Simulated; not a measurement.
# TlBr (Fm-3m): settings compared, part 3 of 3

## Step 5: Relaxation of cell and atoms, PBEsol

input.yaml

```yaml
crystal:
  lattice:
    - [0.0, 3.3420417635, 3.3420417635]
    - [3.3420417635, 0.0, 3.3420417635]
    - [3.3420417635, 3.3420417635, 0.0]
  atoms:
    - { symbol: Tl, position: [0.0, 0.0, 0.0] }
    - { symbol: Br, position: [0.5, 0.5, 0.5] }
kpoints:
  mp_grid: { grid: [5, 5, 5] }
scf:
  occupations: { method: fermi_dirac, width: 0.05 }
hamiltonian:
  xc: pbesol
  pseudopotentials: { kind: all_electron, lapw: { basis_error: 0.001 } }
output:
  forces: true
  stress: true
relax:
  f_tol: 0.005
  max_steps: 60
  cell: {}
```

Potentials or basis: all-electron LAPW, scalar-relativistic.

The run is started by

```sh
> dft run input.yaml --threads 1 --pin off --max-ram 3072MiB --backend cpu --events-out ev --progress --plain --runs-dir out
```

What it wrote:

```text
Warning: RAYON_NUM_THREADS=1 ignored (pool sized by the plan → 1); use --threads N
The last accepted step is kept in <dir> (removed where the run ends without a failure and the disk answers)
LAPW: plane waves up to 6.458 Å⁻¹, error target 1.0e-3 eV per atom; small_component_spin mean_spin; Br in spheres of 1.503 Å, 25 of its electrons in bands, Dirac shells []; Tl in spheres of 1.739 Å, 35 of its electrons in bands, Dirac shells [] (how accurate: hamiltonian.pseudopotentials.lapw.basis_error, Limitations)
Engine: dft, aarch64-unknown-linux-gnu
Pseudopotentials: kind: all_electron
Pseudopotential: Tl, LAPW, valence charge 35, lapw/all_electron/scalar/gaussian/Tl, Koelling and Harmon's equation, gaussian nucleus
Pseudopotential: Br, LAPW, valence charge 25, lapw/all_electron/scalar/gaussian/Br, Koelling and Harmon's equation, gaussian nucleus
Functional definition: PBEsol
  exchange = pbesol_x
  correlation = pbesol_c
Crystal: 2 atoms, lattice volume = 74.656 Å³
Basis set: ecut = 158.91011999011187 eV, 331 PW (Γ), exchange–correlation at level 2
Bands: 36, of which v1, the nominal top of the filled ones, is band 30 counted from 1 (29 counted from 0)
Symmetry: 48 space group operations
Space group: Fm-3m (ITA 225), of the structure as read, at distance tolerance 4.2e-5 Å
k-points: 10 of 125
Non-local potential: Tl, projectors of the file, none
Non-local potential: Br, projectors of the file, none
Initial density: superposition of atomic densities (chi_scale 0.1, normalization cell, long waves kept (reshape's long-wave potential 0.00 eV rms))
Initial wavefunctions: plane waves of lowest kinetic energy (no species holds an atomic orbital)
Functional: x = pbesol(κ = 0.804, μ = 0.12345679012345678), c = pbesol(β = 0.046)
iter 1 solved again at ethr=7.96e-4 eV; its pass at ethr=1.00e-1 eV (dr2=4.77e-1 eV) is discarded
SCF iter   1: F=—  HF=-621507.991546 eV  |F-HF|=—  |Δ(HF+E_count)|=         —  Δρ=1.48e-2  dr2=4.77e-1  ethr=7.96e-4  ⟨swp⟩=2.1  Hψ=2185  notcnv=0
preconditioner: auto → none  [insulator: Δε(μ)=2.912 eV  Ē_g=14.138 eV  σ=0.050 eV  W_gap=1.00  n_scr=14 (ndim 8)  ℏωp=19.2 eV  f_vac=0.285  D(μ)=0.00/eV (n_scr^D=0)  ε∞_Penn≈2.8]
iter 2 solved again at ethr=5.72e-6 eV; its pass at ethr=7.95e-4 eV (dr2=3.43e-3 eV) is discarded
SCF iter   2: F=—  HF=-621507.795309 eV  |F-HF|=—  |Δ(HF+E_count)|=   1.96e-1  Δρ=2.59e-3  dr2=3.43e-3  ethr=5.72e-6  ⟨swp⟩=2.0  Hψ=1872  notcnv=0
SCF iter   3: F=—  HF=-621507.781920 eV  |F-HF|=—  |Δ(HF+E_count)|=   1.34e-2  Δρ=1.97e-3  dr2=7.27e-3  ethr=5.71e-6  ⟨swp⟩=3.0  Hψ=1150  notcnv=0
SCF iter   4: F=—  HF=-621507.783262 eV  |F-HF|=—  |Δ(HF+E_count)|=   1.34e-3  Δρ=5.86e-4  dr2=5.75e-4  ethr=5.71e-6  ⟨swp⟩=2.2  Hψ=1085  notcnv=0
SCF iter   5: F=—  HF=-621507.783454 eV  |F-HF|=—  |Δ(HF+E_count)|=   1.92e-4  Δρ=1.03e-4  dr2=1.19e-5  ethr=9.59e-7  ⟨swp⟩=2.6  Hψ=1083  notcnv=0
SCF iter   6: F=—  HF=-621507.783474 eV  |F-HF|=—  |Δ(HF+E_count)|=   2.04e-5  Δρ=3.15e-5  dr2=1.21e-6  ethr=1.98e-8  ⟨swp⟩=3.0  Hψ=1104  notcnv=0
SCF iter   7: F=-621507.783477 eV  HF=-621507.783477 eV  |F-HF|=4.97e-8  |Δ(HF+E_count)|=   2.99e-6  Δρ=4.55e-6  dr2=3.45e-8  ethr=2.02e-9  ⟨swp⟩=3.0  Hψ=1117  notcnv=0
SCF 1 converged in 7 iterations: F = -621507.783477 eV  dr2 = 3.45e-8
relax step   1: F+E_penalty+E_count = -621507.78347712 eV  Δ(F+E_penalty+E_count) = +0.000e0 eV  max|allowed force component| = 6.738e-31 eV/Å  Δτ_max = 0.0000 Å  P = -1.040 GPa  Ω = 74.656 Å³  (7 SCF iters, accepted)
Crystal: 2 atoms, lattice volume = 72.280 Å³
Basis set: ecut = 162.3740160145786 eV, 331 PW (Γ), exchange–correlation at level 2
Initial density: handed on by an earlier stage of this run
Initial wavefunctions: those handed on with the density
iter 1 solved again at ethr=2.27e-6 eV; its pass at ethr=1.00e-1 eV (dr2=1.36e-3 eV) is discarded
SCF iter   1: F=—  HF=-621507.795727 eV  |F-HF|=—  |Δ(HF+E_count)|=         —  Δρ=8.28e-4  dr2=1.40e-3  ethr=2.27e-6  ⟨swp⟩=3.5  Hψ=1780  notcnv=0
[... 8 lines left out ...]
Crystal: 2 atoms, lattice volume = 70.229 Å³
Basis set: ecut = 165.52020793407704 eV, 331 PW (Γ), exchange–correlation at level 2
iter 1 solved again at ethr=1.74e-6 eV; its pass at ethr=1.00e-1 eV (dr2=1.04e-3 eV) is discarded
SCF iter   1: F=—  HF=-621507.798406 eV  |F-HF|=—  |Δ(HF+E_count)|=         —  Δρ=7.41e-4  dr2=1.07e-3  ethr=1.74e-6  ⟨swp⟩=3.8  Hψ=1780  notcnv=0
preconditioner: auto → none  [insulator: Δε(μ)=2.383 eV  Ē_g=14.415 eV  σ=0.050 eV  W_gap=1.00  n_scr=14 (ndim 8)  ℏωp=19.8 eV  f_vac=0.294  D(μ)=0.00/eV (n_scr^D=0)  ε∞_Penn≈2.9]
iter 2 solved again at ethr=3.43e-8 eV; its pass at ethr=1.74e-6 eV (dr2=2.06e-5 eV) is discarded
SCF iter   2: F=—  HF=-621507.797928 eV  |F-HF|=—  |Δ(HF+E_count)|=   4.78e-4  Δρ=1.42e-4  dr2=2.06e-5  ethr=3.43e-8  ⟨swp⟩=2.0  Hψ=1810  notcnv=0
[... 6 lines left out ...]
Basis set: ecut = 165.17714258846868 eV, 331 PW (Γ), exchange–correlation at level 2
iter 1 solved again at ethr=1.92e-8 eV; its pass at ethr=1.00e-1 eV (dr2=1.15e-5 eV) is discarded
SCF iter   1: F=—  HF=-621507.797939 eV  |F-HF|=—  |Δ(HF+E_count)|=         —  Δρ=7.79e-5  dr2=1.19e-5  ethr=1.92e-8  ⟨swp⟩=4.5  Hψ=1783  notcnv=0
preconditioner: auto → none  [insulator: Δε(μ)=2.413 eV  Ē_g=14.401 eV  σ=0.050 eV  W_gap=1.00  n_scr=14 (ndim 8)  ℏωp=19.8 eV  f_vac=0.294  D(μ)=0.00/eV (n_scr^D=0)  ε∞_Penn≈2.9]
iter 2 solved again at ethr=3.07e-10 eV; its pass at ethr=1.92e-8 eV (dr2=1.84e-7 eV) is discarded
SCF iter   2: F=—  HF=-621507.797933 eV  |F-HF|=—  |Δ(HF+E_count)|=   6.39e-6  Δρ=1.38e-5  dr2=1.84e-7  ethr=3.07e-10  ⟨swp⟩=2.0  Hψ=1810  notcnv=0
SCF iter   3: F=—  HF=-621507.797932 eV  |F-HF|=—  |Δ(HF+E_count)|=   6.00e-7  Δρ=8.18e-6  dr2=1.24e-7  ethr=3.07e-10  ⟨swp⟩=2.5  Hψ=1076  notcnv=0
SCF iter   4: F=-621507.797932 eV  HF=-621507.797932 eV  |F-HF|=5.47e-9  |Δ(HF+E_count)|=   2.56e-9  Δρ=1.88e-6  dr2=6.07e-9  ethr=2.07e-10  ⟨swp⟩=2.0  Hψ=1070  notcnv=0
SCF 4 converged in 4 iterations: F = -621507.797932 eV  dr2 = 6.07e-9
relax step   4: F+E_penalty+E_count = -621507.79793224 eV  Δ(F+E_penalty+E_count) = -4.829e-5 eV  max|allowed force component| = 6.964e-31 eV/Å  Δτ_max = 0.0000 Å  P = +0.003 GPa  Ω = 70.448 Å³  (4 SCF iters, accepted)
iter 1 solved again at ethr=1.15e-11 eV; its pass at ethr=1.00e-1 eV (dr2=6.93e-9 eV) is discarded
SCF iter   1: F=—  HF=-621507.797933 eV  |F-HF|=—  |Δ(HF+E_count)|=         —  Δρ=1.89e-6  dr2=6.09e-9  ethr=1.15e-11  ⟨swp⟩=6.7  Hψ=2050  notcnv=0
preconditioner: auto → none  [insulator: Δε(μ)=2.411 eV  Ē_g=14.401 eV  σ=0.050 eV  W_gap=1.00  n_scr=14 (ndim 8)  ℏωp=19.8 eV  f_vac=0.294  D(μ)=0.00/eV (n_scr^D=0)  ε∞_Penn≈2.9]
SCF iter   2: F=-621507.797933 eV  HF=-621507.797933 eV  |F-HF|=9.31e-10  |Δ(HF+E_count)|=   8.45e-7  Δρ=9.79e-7  dr2=1.65e-9  ethr=1.02e-11  ⟨swp⟩=3.0  Hψ=1112  notcnv=0
SCF 5 converged in 2 iterations: F = -621507.797933 eV  dr2 = 1.65e-9
relax step   5: F+E_penalty+E_count = -621507.79793259 eV  Δ(F+E_penalty+E_count) = -3.440e-7 eV  max|allowed force component| = 6.492e-31 eV/Å  Δτ_max = 0.0000 Å  P = +0.003 GPa  Ω = 70.448 Å³  stress off target by 2.82e-3 GPa  SCF on the basis re-selected at this cell (its energy is not comparable with the rows above)  (2 SCF iters)
basis re-selected at this cell: Δ(F+E_penalty+E_count) = -3.440e-7 eV, ΔP = +0.000 GPa vs the last step (what re-selecting the basis moved, after the strain that the cell walked since its last selection, with what the two solves' SCF thresholds leave and, on support functions, any second-order correction that the steps lacked; it is no measure of the basis error at this ecutwfc). This SCF's stress stands 2.82e-3 GPa from its target on what of the cell is left free (relax.cell.stress_tol is 5.00e-2 GPa) and its largest allowed force component is 6.49e-31 eV/Å (relax.f_tol is 5.00e-3 eV/Å): within both
SCF converged after 2 iterations
Free energy (F): -621507.797933 eV
Harris-Foulkes:  -621507.797933 eV  (|F-HF|=9.31e-10)
Internal energy: -621507.797933 eV  (E = F + TS)
E sigma→0 (E₀):  -621507.797933 eV
Fermi energy:    8.260208 eV
--- Per-component energies (eV) ---
  E_band       = -3968.760615
  E_kinetic    = 704967.895208
  E_xc         = -12670.303108
  E_electrostatic = -1313805.390033  (all electrons and nuclei)
  E_smearing   = -0.000000  (= −TS)
  E_closure    = 0.000000  (closes the sum)
  E_atoms      = -621501.793502  (free atoms, spherical and without spin; not in F)
  Σ components = -621507.797933   (vs F -621507.797933, Δ=0.00e0)
  Basis errors (estimates in eV, not in F): energy 4.0e-4 per atom: plane waves 3.8e-4 (2.1e-4 summed), levels above the bands 4.2e-62, relativity 2.9e-8, radial functions 1.6e-5, core shells 6.4e-9; eigenvalues (radial functions only) 4.9e-5; not estimated: angular momenta, meshes, grids; target (lapw.basis_error) 1.0e-3; muffin-tin radii Br 1.474 Å, Tl 1.705 Å
--- Forces (eV/Å), atoms counted from 1 ---
  atom   1  Tl    -0.00000000     0.00000000    -0.00000000
  atom   2  Br     0.00000000    -0.00000000    -0.00000000
  max |Σ_I F_I| component: 1.07e-30 eV/Å
--- Stress (GPa, compression-positive) ---
        0.002821      -0.000000      -0.000000
       -0.000000       0.002821      -0.000000
       -0.000000      -0.000000       0.002821
  P = ⅓ Tr σ = 0.0028 GPa (0.028 kbar)
--- Relaxed structure (4 steps of the walk, 4 accepted, 1 SCFs on fresh bases) ---
  F+E_penalty+E_count = -621507.79793259 eV   max|allowed force component| = 6.492e-31 eV/Å   (the final SCF, on the basis selected at the relaxed cell)
  cell:  # Å, volume = 70.4479 Å³
    - [2.7397937277522674e-34, 3.278028129478884, 3.278028129478884]
    - [3.278028129478884, 1.2579199865606988e-34, 3.278028129478884]
    - [3.278028129478884, 3.278028129478884, 2.0869492019771194e-34]
  atoms:
    - { symbol: Tl, position: [7.803702998323653e-36, -8.403987844369086e-36, -1.260598176657574e-35] }
    - { symbol: Br, position: [0.5, 0.5, 0.5] }
```

Wall time 12 s (1 thread of Arm Neoverse V1, shared host); peak memory 0.26 GiB.

Results:

```yaml
Free_energy: -621507.7979 eV
Relaxed_volume: 35.22 Å³/atom
Relaxed_cell: a = 4.636 Å, b = 4.636 Å, c = 4.636 Å, α = 60.00°, β = 60.00°, γ = 60.00°
Space_group_after_relaxing_to_0.05_Å: Fm-3m (No. 225)
Energy_gained_by_relaxing: 7.2 meV/atom
Ionic_steps: 5
Pressure_after_relaxing: 0.0 GPa
Band_gap_on_the_k_mesh: 2.41 eV
```

The path:
```
step  energy change (eV)  largest force (eV/Å)  volume (Å³)
   1              0.0000                0.0000        74.66
   2             -0.0115                0.0000        72.28
   3             -0.0144                0.0000        70.23
   4             -0.0145                0.0000        70.45
   5             -0.0145                0.0000        70.45
```

Final structure:
```
Tl Br
1.0
     0.00000    3.27803    3.27803
     3.27803    0.00000    3.27803
     3.27803    3.27803    0.00000
Tl Br
1 1
Direct
  0.00000 0.00000 0.00000
  0.50000 0.50000 0.50000
```

Caveat: spin-orbit coupling is left out, which as a rule narrows the gap of such compounds by several tenths of an eV; an odd mesh through Γ misses points on the zone boundary, where band edges often lie.

## Step 6: Overview

```csv
level,k mesh,gap on the mesh (eV),pressure (GPa),relaxed volume (Å³/atom)
revPBE,7 × 7 × 7,2.86,0.0,41.95
revPBE+D3(BJ),7 × 7 × 7,2.73,0.0,39.54
revPBE+D4,7 × 7 × 7,2.89,0.0,42.55
PBEsol,5 × 5 × 5,2.41,0.0,35.22
```

Alike in all rows: task relaxation of cell and atoms; potentials or basis all-electron LAPW, scalar-relativistic; no spin polarisation; cell relaxed; smearing fermi-dirac 0.05 eV; basis error allowed 0.001 eV/atom.

Caveats: spin-orbit coupling is left out, which as a rule narrows the gap of such compounds by several tenths of an eV; an odd mesh through Γ misses points on the zone boundary, where band edges often lie.

Compare energies only between runs with the same functional and basis.
